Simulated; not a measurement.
A plane-wave DFT run (scalar-relativistic PAW potentials unless the input names others): input and command.

```yaml
crystal:
  lattice:
    - [3.86549234, 0.0, 0.0]
    - [0.0, 3.86549234, 0.0]
    - [0.0, 0.0, 5.45560781]
  atoms:
    - { symbol: Al, position: [0.5411587999, 0.5411587999, 0.5] }
    - { symbol: Ga, position: [-0.0251402054, -0.0251402054, 0.0] }
    - { symbol: P, position: [0.0373065586, 0.4834310837, 0.2503912] }
    - { symbol: P, position: [0.4834310837, 0.0373065586, 0.7496088] }
basis:
  ecutwfc: 420
kpoints:
  mp_grid: { grid: [8, 8, 6] }
hamiltonian:
  xc: pbesol
  pseudopotentials: { kind: nc }
scf:
  occupations: { method: gaussian, width: 0.05 }
  max_iter: 100
output:
  forces: true
  eigenvalues: true
  stress: true
magnetization:
  spin_polarized: true
  spin_orbit: true
```

```bash
dft run input.yaml --threads 2 --pin off --max-ram 5120MiB --backend cpu --events-out ev --progress --plain --runs-dir out
```

What is wrong with this input?

The program refuses it, because of spin-orbit coupling on scalar files and without noncollinear: true (magnetization: not typed → {"spin_polarized": true, "spin_orbit": true}; hamiltonian.pseudopotentials: not typed → {"kind": "nc"}). Without those keys it is accepted.

Abridged log:
```
Error: 2 input errors — fix all and re-run
  1. inconsistent input (magnetization.spin_orbit, magnetization.noncollinear): true requires noncollinear: true — spin–orbit coupling acts on 2-spinor wavefunctions; set both flags
  2. inconsistent input (magnetization.spin_orbit, hamiltonian.pseudopotentials.kind): true requires a fully-relativistic hamiltonian.pseudopotentials.kind (nc_fr or paw_fr), or kind: all_electron without datasets and paw, which then solves Dirac's equation on LAPW. paw_fr resolves this project's PAW files (source: dft) by j as it reads them
```